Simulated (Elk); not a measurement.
In: the change of largest V_zz with volume scale

All-electron APW+lo DFT of a crystal at fixed atoms, scaled to volume_scale times the given cell; pressure positive in compression, energy less spherical unpolarised free atoms, largest_vzz the field gradient of largest size among the nuclei. The results are calculated, by Elk 11.2.3 patched.

The cell before it is scaled or strained (space group R-3m, No. 166):
```
CELL_PARAMETERS angstrom
1.66960 0.96400 8.20750
-1.66960 0.96400 8.20750
0.00000 -1.92790 8.20750
ATOMIC_POSITIONS crystal
In 0.00000 0.00000 0.00000
In 0.77801 0.77801 0.77801
In 0.22199 0.22199 0.22199
```

Settings of every row: method all-electron APW+lo; functional PBE; relativity scalar; k mesh 11x11x11; filling fermi-dirac; smearing width 0.0272 eV; radius times cutoff 8; density cutoff 16 1/bohr; wave l max 10; potential l max 7; inner l max 3; radial mesh scale 2; empty states per atom 8; radial step 4; loop limit 120; point nuclei yes; added local orbitals none.

Atom:
| element | start moment (sign of the seed field) | sphere radius (Å) |
| --- | --- | --- |
| In | 0 | 1.3759 |
| In | 0 | 1.3759 |
| In | 0 | 1.3759 |

Limits: field gradient without spin-orbit coupling on heavy atoms; no gap: field gradients move with the k mesh; the cell comes from a prototype or a list of computed structures and needn't be the stable phase.

| row | volume scale | V (Å³/atom) | largest V_zz (1e21 V/m^2) |
| --- | --- | --- | --- |
| 1 | 0.94 | 24.834 | ? |
| 2 | 0.96 | 25.362 | 0.916 |
| 3 | 0.98 | 25.891 | 0.885 |
| 4 | 0.99 | 26.155 | 0.869 |
| 5 | 1 | 26.419 | 0.855 |
| 6 | 1.01 | 26.683 | 0.843 |
| 7 | 1.02 | 26.947 | 0.83 |
| 8 | 1.04 | 27.476 | 0.814 |
| 9 | 1.06 | 28.004 | 0.801 |

Question: what largest V_zz should row 1 give?

Worked fit of largest V_zz. Take t = volume scale − 1. The shown rows have t = -0.04, -0.02, -0.01, 0, 0.01, 0.02, 0.04, 0.06. Least squares give largest V_zz = 0.855 − 1.291 × t + 6.42 × t² 1e21 V/m^2; a straight line predicts inner rows, each left out in turn, worse (root mean square 0.0053 against 0.0013 1e21 V/m^2). The rows lie off it by -0.001, 0.002, 0.000, 0.000, 0.000, -0.002, 0.000, 0.000. The withheld row has t = -0.06, so the fit gives 0.855 − 1.291 × (-0.06) + 6.42 × (-0.06)² = 0.956 1e21 V/m^2.

The calculation gave 0.931 1e21 V/m^2. The fit lies 0.025 1e21 V/m^2 (2.7 % of the value, 19 % of the column's range) above it; its largest miss of a shown row is 0.002 1e21 V/m^2. This row lies beyond the range of the fit.

Timing: 9 timed runs behind this (inputs of 3 atoms) needed 2.9 to 8.3 min of wall time each (median 5.4 min), on one thread of various Arm Neoverse and Intel Xeon processors. Launch command: `OMP_NUM_THREADS=1 elk`. The hosts were shared with other jobs.
